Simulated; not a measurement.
Input, command and steps of a relaxation.

```yaml
crystal:
  lattice:
    - [9.0, 0.0, 0.0]
    - [0.0, 9.3, 0.0]
    - [0.0, 0.0, 3.4136657344]
  atoms:
    - { symbol: Si, position: [0.5, 0.5, 0.0], spin: 0.5 }
    - { symbol: C, position: [0.5, 0.5, 0.465], spin: 0.5 }
basis:
  ecutwfc: 420
kpoints:
  mp_grid: { grid: [1, 1, 19] }
hamiltonian:
  xc: pbe
scf:
  occupations: { method: gaussian, width: 0.05 }
output:
  forces: true
  stress: true
  eigenvalues: true
  populations: true
  write_density: true
  write_potential: true
  elf: true
  volumetric_format: npy
magnetization:
  spin_polarized: true
relax:
  adjacent_minimum: "off"
  f_tol: 0.01
  max_steps: 45
  cell: { fix: [a, b, alpha, beta, gamma], stress_tol: 0.03 }
```

```bash
dft run input.yaml --threads 2 --pin off --max-ram 5120MiB --backend cpu --events-out ev --progress --plain --runs-dir out
```

Theory: DFT PBE, scalar-relativistic, plane waves, PAW.

Of 6 frames 6 are shown, positions in Å and forces in eV/Å; the SCF threshold varies from step to step. Steps run on the plane waves of an earlier cell, with a Pulay correction in the pressure. The basis is chosen afresh for the last frame, the zero of the energies, and can be on the way; energy and pressure step there, also at an unchanged geometry.

```xyz
2
Lattice="9.0000 0.0000 0.0000 0.0000 9.3000 0.0000 0.0000 0.0000 3.4137" Properties=species:S:1:pos:R:3:forces:R:3 pbc="T T T" step=1 free_energy_over_end_meV_per_atom=207.14 pressure_GPa=-0.65
Si    4.5000    4.6500    0.0000    0.0000    0.0000   -5.4080
C     4.5000    4.6500    1.5874    0.0000    0.0000    5.4080
2
Lattice="9.0000 0.0000 0.0000 0.0000 9.3000 0.0000 0.0000 0.0000 3.3533" Properties=species:S:1:pos:R:3:forces:R:3 pbc="T T T" step=2 free_energy_over_end_meV_per_atom=67.48 pressure_GPa=-0.36
Si    4.5000    4.6500   -0.0252    0.0000    0.0000   -3.4820
C     4.5000    4.6500    1.5845    0.0000    0.0000    3.4820
2
Lattice="9.0000 0.0000 0.0000 0.0000 9.3000 0.0000 0.0000 0.0000 3.2674" Properties=species:S:1:pos:R:3:forces:R:3 pbc="T T T" step=3 free_energy_over_end_meV_per_atom=13.40 pressure_GPa=0.59
Si    4.5000    4.6500   -0.0659    0.0000    0.0000    1.1590
C     4.5000    4.6500    1.5852    0.0000    0.0000   -1.1590
2
Lattice="9.0000 0.0000 0.0000 0.0000 9.3000 0.0000 0.0000 0.0000 3.3069" Properties=species:S:1:pos:R:3:forces:R:3 pbc="T T T" step=4 free_energy_over_end_meV_per_atom=-0.33 pressure_GPa=0.02
Si    4.5000    4.6500   -0.0579    0.0000    0.0000   -0.0020
C     4.5000    4.6500    1.5956    0.0000    0.0000    0.0020
2
Lattice="9.0000 0.0000 0.0000 0.0000 9.3000 0.0000 0.0000 0.0000 3.3082" Properties=species:S:1:pos:R:3:forces:R:3 pbc="T T T" step=5 free_energy_over_end_meV_per_atom=-0.33 pressure_GPa=0.00
Si    4.5000    4.6500   -0.0579    0.0000    0.0000    0.0000
C     4.5000    4.6500    1.5962    0.0000    0.0000    0.0000
2
Lattice="9.0000 0.0000 0.0000 0.0000 9.3000 0.0000 0.0000 0.0000 3.3082" Properties=species:S:1:pos:R:3:forces:R:3 pbc="T T T" step=6 free_energy_over_end_meV_per_atom=0.00 pressure_GPa=0.00
Si    4.5000    4.6500   -0.0579    0.0000    0.0000    0.0000
C     4.5000    4.6500    1.5962    0.0000    0.0000    0.0000
```

The run took 49 s on 2 threads of AMD EPYC (Zen 3), with other jobs on the host, peak memory 0.49 GiB.